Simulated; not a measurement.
Ionic part of the dielectric constant of CaC2 at 42 GPa, mode by mode

The calculation used DFT PBEsol, scalar-relativistic, plane waves, PAW. Settings: 420 eV plane-wave cutoff, Γ-centred 9×9×9 mesh, fixed occupations. No spin polarisation. Phonons by linear response, acoustic sum rule imposed.

It takes space group R-3m (No. 166, trigonal). Conventional cell: a = 3.519 Å, b = 3.519 Å, c = 9.636 Å, α = 90.00°, β = 90.00°, γ = 120.00°. Ca (site symmetry -3m) has 6 C at 2.26 Å as nearest neighbours. C (site symmetry 3m) is surrounded by 1 C at 1.23 Å.

Other phases may be more stable at this pressure. The bands were filled as in an insulator; under compression the gap may have closed between mesh points.

The primitive cell has V = 34.44 Å³ and ε∞,yy = 4.981. Each polar mode adds Δε = (4.92064×10⁷/V)·S/ν² along y, with S its oscillator strength in e²/amu, ν in cm⁻¹ and V in Å³.

Task: From these modes, find each Δε and ε0,yy.
```
ν (cm⁻¹) S_yy (e²/amu)
   525.4         0.3879
```

Result:
```tsv
ν (cm⁻¹)	Δε
525.4	2.01
```

The sum is 2.008, so ε0,yy = 6.99; the run's tensor has 6.99.

Task: Where do the longitudinal modes lie for a wave vector along y?

Result: At 622 cm⁻¹. The Lyddane–Sachs–Teller product Π(ν_LO/ν_TO)² = 1.40 matches ε0/ε∞ = 1.40.

Whether CaC2 exists in this form wasn't checked.

The PBEsol phonon run behind this took 95 s (wall time) on one thread (processor not recorded). The program was a development build.
